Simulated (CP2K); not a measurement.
The system is YS.

```xyz
2
Lattice="3.8801 0.0000 0.0000 1.9401 3.3603 0.0000 1.9401 1.1201 3.1681" Properties=species:S:1:pos:R:3 pbc="T T T"
Y     3.8801    2.2402    1.5840
S     0.0000    0.0000    0.0000
```

Base run:

| Quantity | Value |
| --- | --- |
| Program | CP2K 2026.2 |
| Functional | SCAN |
| Potentials or basis | POTENTIAL_UZH Y GTH-SCAN-q11, S GTH-SCAN-q6; TZVP-MOLOPT-SCAN-GTH basis |
| Density cutoff | 9184 eV |
| k mesh | 8 × 8 × 8 |
| Occupations | fermi-dirac, width 0.1 eV |
| Spin | no spin polarisation |

Its results: band gap on the k mesh none (metal or under the smearing width); pressure 2.1 GPa.

Question: The run is repeated on the same cell with these changes: functional from SCAN to TASK; ngrids from 4 to 5. What comes out?

Answer: Band gap on the k mesh none (metal or under the smearing width); pressure 8.7 GPa.

Caveats: the basis of atomic orbitals isn't converged, which shifts pressures, moduli and gaps; the potentials were made for another functional, which shifts forces and pressure (some runs).

Wall times with 2 atoms in the input: TASK band structure, 2.9 min; SCAN band structure, 3.2 min. They ran on one thread of Arm Neoverse V2. Launch command: `OMP_NUM_THREADS=1 cp2k.psmp -i ys_bands.inp -o ys_bands.out`. The times give a sense of scale, and aren't a controlled comparison. The hosts were shared with other jobs, which can slow a run.
